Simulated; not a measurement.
**CdAg: properties at the relaxed cell**

An exercise on one series of results from a longer session: the logs are not shown, and one member is left open.

Computed with an electronic-structure code (DFT PBE, scalar-relativistic, plane waves, PAW, unless a step's input says otherwise).

1 further run of the same task is left out (set aside as unsound or not needed).

## The system as given

Symmetry: Pm-3m, No. 221, cubic system. The conventional cell has a = 3.388 Å, b = 3.388 Å, c = 3.388 Å, α = 90.00°, β = 90.00°, γ = 90.00°. Cd (site symmetry m-3m) has 8 Ag at 2.93 Å as nearest neighbours. Ag (site symmetry m-3m) is surrounded by 8 Cd at 2.93 Å.

Coordinates:

```
Cd Ag
1.0
     3.38791    0.00000    0.00000
     0.00000    3.38791    0.00000
     0.00000    0.00000    3.38791
Cd Ag
1 1
Direct
  0.50000 0.50000 0.50000
  0.00000 0.00000 0.00000
```

This cell was relaxed beforehand with the same method: volume 19.44 Å³/atom, gap on the mesh none (metal).

The first run:

File input.yaml:

```yaml
crystal:
  lattice:
    - [3.3879055974, 0.0, 0.0]
    - [0.0, 3.3879055974, 0.0]
    - [0.0, 0.0, 3.3879055974]
  atoms:
    - { symbol: Cd, position: [0.5, 0.5, 0.5] }
    - { symbol: Ag, position: [0.0, 0.0, 0.0] }
basis:
  ecutwfc: 420
kpoints:
  mp_grid: { grid: [12, 12, 12] }
  band_path:
    path:
      - [[0.0, 0.0, 0.0], [0.0, 0.5, 0.0], [0.5, 0.5, 0.0], [0.0, 0.0, 0.0], [0.5, 0.5, 0.5], [0.0, 0.5, 0.0]]
      - [[0.5, 0.5, 0.5], [0.5, 0.5, 0.0]]
    npoints: 14
hamiltonian:
  xc: pbe
scf:
  occupations: { method: gaussian, width: 0.1 }
  n_extra_bands: 6
output:
  forces: true
  stress: true
  eigenvalues: true
  populations: true
  dos: { projected: true, de: 0.02, nscf_kmesh: { grid: [18, 18, 18] } }
  bader: true
  write_density: true
  write_potential: true
  elf: true
  volumetric_format: npy
```

Started as:

```
> dft run input.yaml --threads 1 --pin off --max-ram 2560MiB --backend cpu --events-out ev --progress --plain --runs-dir out
```

Steps of the session up to this table: Bands, states and charges; Relaxing with PBEsol; The cell under LDA; The cell under PBE+D3(BJ).

One of the session's tables, all rows but one given; the rest of the session is left out.

It belongs to the step «One structure, several functionals». 

```
functional  a (Å)  b (Å)  c (Å)  volume (Å³/atom)
       PBE  3.388  3.388  3.388             19.44
    PBEsol      ?      ?      ?                 ?
       LDA  3.264  3.264  3.264             17.39
PBE+D3(BJ)  3.327  3.327  3.327             18.41
```

Estimate the missing values for PBEsol.

**Answer.** a (Å): 3.310; b (Å): 3.310; c (Å): 3.310; volume (Å³/atom): 18.13. In the column «a (Å)» it lies between LDA (3.264) and PBE+D3(BJ) (3.327).

Wall time of the runs with 2 atoms in the input, where recorded: PBE cell relaxation, 13 s; PBE single point, 20 s; PBE+D3(BJ) cell relaxation, 21 s; LDA cell relaxation, 24 s; PBEsol cell relaxation, 24 s; PBE single point with spin-orbit coupling, 54 s. They ran on one thread of Intel Xeon Platinum 8488C (Sapphire Rapids), where recorded. This isn't a like-for-like benchmark. Some hosts were shared, and the program was a development build.
